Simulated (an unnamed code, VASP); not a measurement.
## One calculation of HgS, two programs

```xyz
2
Lattice="0.0000 2.9259 2.9259 2.9259 0.0000 2.9259 2.9259 2.9259 0.0000" Properties=species:S:1:pos:R:3 pbc="T T T"
Hg    0.0000    0.0000    0.0000
S     4.3888    4.3888    4.3888
```

Measurements of this composition are mostly on another form, of space group No. 152.

Alike in both runs: task band structure; functional PBE; k mesh 8 × 8 × 8; occupations fermi-dirac, width 0.05 eV; no spin polarisation.

```csv
,VASP,unnamed code
version,VASP 6.6.1,unnamed code
potentials or method,"VASP PAW PBE potentials, release 64 (Hg, S)",unnamed-code PAW
plane-wave cutoff (eV),520,420
valence electrons in the cell,18,26
```

```tsv
	VASP	unnamed code	unnamed code less VASP
gap on the k mesh at the Fermi level (eV)	none	none	-
pressure (GPa)	4.6	4.3	-0.32
```

A gap of «none» marks a metal or a gap that the smearing closes. The functional is the same, so the differences come from potentials, cutoffs and numerics. The two sets of potentials don't hold the same shells in valence.

Caveats: spin-orbit coupling is left out, which moves the levels of the heavy elements.

How long it took:

|  | VASP | unnamed code |
| --- | --- | --- |
| wall time | not given | 3.9 s |
| run on | 1 core | 2 threads |
| processor | Intel Xeon Platinum 8259CL (Skylake/Cascade Lake) | Arm Neoverse V1 |
| launch command | `mpirun -np 1 vasp_std > vasp.out` | `dft run input.yaml --threads 2 --pin off --max-ram 5632MiB --backend cpu --events-out ev --progress --plain --runs-dir out` |

Each run was timed once on a host shared with other jobs, which can slow it. A run may also have computed things that aren't shown. The unnamed code was a development build. These times show the scale of the cost.
